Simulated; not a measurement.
**AgAu: the effect of functional**

The system is AgAu.

```
CELL_PARAMETERS angstrom
1.47677 0.85261 4.79289
-1.47677 0.85261 4.79289
0.00000 -1.70523 4.79289
ATOMIC_POSITIONS crystal
Au 0.50000 0.50000 0.50000
Ag 0.00000 0.00000 0.00000
```

The cell comes from a database or a generator and needn't be the stable form of this composition.

The cell isn't the ideal one: volume scaled by 1.04.

Alike in all runs:

| Property | Result |
| --- | --- |
| Program | unnamed code |
| Task | single point |
| Potentials or basis | all-electron LAPW, scalar-relativistic |
| Cutoff | 235 eV (chosen from the basis error) |
| Basis error allowed | 0.001 eV/atom |
| k mesh | 11 × 11 × 11 |
| Occupations | fermi-dirac, width 0.05 eV |
| Spin | no spin polarisation |

```tsv
functional	pressure (GPa)
LDA	?
PBEsol	-8.9
r2SCAN	-4.7
```

What does the run with functional LDA give?

Pressure -13.1 GPa.

Run times: 3 timed runs behind this (inputs of 2 atoms) needed 1.9 to 2 min of wall time each, on one thread of Intel Xeon at 2.5 GHz (Skylake/Cascade Lake). The hosts were shared with other jobs. The program was a development build.
